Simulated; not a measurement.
## SCF settings study, CoSi2

CoSi2 is taken as a measured crystal structure (space group Fm-3m), 3 atoms in the cell. Source: COD entry 9009010; it may be a high-temperature, high-pressure or metastable form.

```yaml
crystal:
  lattice:
    - [0.00000, 2.67800, 2.67800]
    - [2.67800, 0.00000, 2.67800]
    - [2.67800, 2.67800, 0.00000]
  atoms:
    - { symbol: Co, position: [0.00000, 0.00000, 0.00000] }
    - { symbol: Si, position: [0.25000, 0.25000, 0.25000] }
    - { symbol: Si, position: [0.75000, 0.75000, 0.75000] }
```

Numbers behind element symbols give the atom's place in this list.

Computed with DFT, r2SCAN, PAW, plane waves, scalar-relativistic (development build ahead of 0.2.0).

| Item | Value |
| --- | --- |
| Plane-wave cutoff | 500 eV |
| k-point mesh | 8×8×8 (Γ-centred) |
| Occupations | Fermi–Dirac smearing, 0.1 eV |
| Spin | collinear, starting moments Co1 3.00 μB |

The starting density is a sum of atomic densities. β is the mixing step of the charge; the magnetisation has a step of its own, which the program sets unless it is named.

With one magnetic atom in the cell its copies can only be parallel; orders in a larger cell may lie lower. Only one magnetic start was run, with no search, so the state need not be the lowest.

Command:
```sh
dft run input.yaml --threads 2 --pin off --max-ram 5120MiB --backend cpu --events-out ev --progress --plain --runs-dir out
```

Machine: 2 threads of Arm Neoverse V1, with other jobs on the host.

Each row changes the named settings. The search for lower states is off throughout, and rows that name a mixer don't switch to direct minimisation unless they say so. “A, then B” is a new run with the settings A changed by B. Counts include iterations that the program adds to test a close or to solve more bands, and some failed runs stop two short of their limit.

| settings | iteration limit | outcome | wall time (s) | result against the default run |
| --- | --- | --- | --- | --- |
| default SCF settings | default | converged in 20 iterations | 7.6 | reference |
| cutoff 700 eV | default | converged in 20 iterations | 14 | free energy shifted by -0.8 meV/atom |
| Methfessel–Paxton smearing, width 0.3 eV | 100 | converged in 19 iterations | 6.8 | free energy shifted by +5.9 meV/atom, zero-width estimate unchanged, pressure -4.4 GPa against -4.3 |
| density-residual threshold 1e-2 eV | default | converged in 20 iterations | 8.1 | the same free energy, the program's other tests kept it going past the loose threshold |
| Anderson, β 1.5, history 8 | 100 | input refused | 0.03 | invalid value for `scf.mixing.beta`: must be finite and in (0, 1]; got 1.5 |
| Anderson, β 1.5, history 8, then β lowered to 0.375 | 100 | converged in 19 iterations | 7.1 | the same free energy |
| linear mixing, β 0.05, no preconditioner | 100 | not converged after 100 iterations | 22 | slow |
| linear mixing, β 0.05, no preconditioner, then a switch to direct minimisation allowed after 20 iterations, with a limit of 100 | 100 | converged in 29 iterations | 20 | the same free energy |
| linear mixing, β 0.05, no preconditioner, then mixing history raised to 8 | 100 | converged in 32 iterations | 11 | the same free energy |
| linear mixing, β 0.05, no preconditioner, then β raised to 0.5 | 100 | not converged after 100 iterations | 53 | cycles |
| linear mixing, β 0.05, no preconditioner, then Kerker preconditioner added | 100 | not converged after 100 iterations | 22 | slow |
| fixed occupations | 100 | input refused | 0.12 | inconsistent input (scf.occupations.method, magnetization): a σ = 0 step fill (method: fixed, [...] |
| fixed occupations, then Fermi–Dirac smearing of 0.1 eV | 100 | converged in 20 iterations | 7.2 | the same free energy |
| Anderson, β 0.02, history 4, no preconditioner | 100 | converged in 90 iterations | 26 | the same free energy |
| Broyden, β 0.3, history 8, no preconditioner | 100 | converged in 18 iterations | 7 | the same free energy |
| Broyden, β 1.2, history 8 | 100 | input refused | 0.03 | invalid value for `scf.mixing.beta`: must be finite and in (0, 1]; got 1.2 |
| Broyden, β 0.3, preconditioner local Kerker | 100 | converged in 17 iterations | 6.2 | the same free energy |

With the default settings (Broyden mixing, preconditioner Kerker) the run converges, non-magnetic, no gap on the k-mesh. At the default threshold and band count the same state takes 17 iterations at best (“Broyden, β 0.3, preconditioner local Kerker”) and 90 at worst (“Anderson, β 0.02, history 4, no preconditioner”). 6 of 17 runs gave no result.
